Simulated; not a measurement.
KMgH3, space group Pm-3m: an equation of state with a fit, run with the DFT code, driven from Python.

The script, `kmgh3.py`:
```python
import logging
import sys
import warnings

import dft
import numpy as np
from pymatgen.analysis.eos import EOS

logging.basicConfig(stream=sys.stdout, format="%(levelname)s %(message)s")
log = logging.getLogger("kmgh3")
log.setLevel(logging.INFO)

SMEARING = "gaussian"
WIDTH_EV = 0.01
SCF_TOL = 1e-10
MESH = (6, 6, 6)

vectors0 = np.array([
    [4.025, 0.0, 0.0],
    [0.0, 4.025, 0.0],
    [0.0, 0.0, 4.025],
])
sites = [
    ("K", (0.0, 0.0, 0.0)),
    ("Mg", (0.5, 0.5, 0.5)),
    ("H", (0.0, 0.5, 0.5)),
    ("H", (0.5, 0.0, 0.5)),
    ("H", (0.5, 0.5, 0.0)),
]


def make_crystal(cell):
    crystal = dft.Crystal(lattice=dft.Lattice.of(cell))
    for symbol, position in sites:
        crystal = crystal.atom(symbol, position)
    return crystal


def main() -> None:
    warnings.simplefilter("ignore", dft.DeckWarning)

    volumes, energies = [], []
    for scale in np.linspace(0.9, 1.1, 9):
        cell = vectors0 * scale ** (1 / 3)
        calc = make_crystal(cell).calculation()
        calc = calc.functional(dft.Functional.PBESOL)
        calc = calc.basis(38 * dft.Ry)
        calc = calc.occupations(SMEARING, width=WIDTH_EV)
        calc = calc.scf(tolerance=SCF_TOL).kpoints(*MESH)
        rep = calc.run().report
        volumes.append(abs(np.linalg.det(cell)) / len(sites))
        energies.append(rep["free_energy_ev"] / len(sites))
        log.info(f"V = {volumes[-1]:8.4f} A^3/atom  F = {energies[-1]:.5f} eV/atom")

    for form in ["pourier_tarantola"]:
        fit = EOS(eos_name=form).fit(volumes, energies)
        log.info(f"{form:18s} V0 {fit.v0:8.4f} A^3/atom  B0 {fit.b0_GPa:7.1f} GPa  B1 {fit.b1:5.2f}")


if __name__ == "__main__":
    main()
```

Its results, one of them left out:

| V (Å³/atom) | F less the lowest row shown (meV/atom) |
| --- | --- |
| 11.737 | ? |
| 12.063 | 2.35 |
| 12.389 | 0.14 |
| 12.715 | 0.00 |
| 13.042 | 1.69 |
| 13.368 | 5.01 |
| 13.694 | 9.76 |
| 14.020 | 15.79 |
| 14.346 | 22.96 |

What is the missing energy at 11.737 Å³ an atom?

A third-order Birch-Murnaghan fit, E = E0 + (9 V0 B0 / 16) [(t - 1)³ B' + (t - 1)² (6 - 4t)] with t = (V0/V)^(2/3), through the 8 rows shown gives V0 = 12.575 Å³, B0 = 36.6 GPa, B' = 3.68 and E0 = -0.18 meV. At V = 11.737 Å³, t = 1.04701, and the fit extrapolates to 6.90 meV. The run gave 6.90 meV, a miss of 0.00 meV.

The structure is a deposited one; some such entries were measured under pressure or heat, so a shift against it needn't be the functional's error alone. The whole script took 16 s on 1 thread of Arm Neoverse V1 (shared host), peak memory 0.46 GiB.
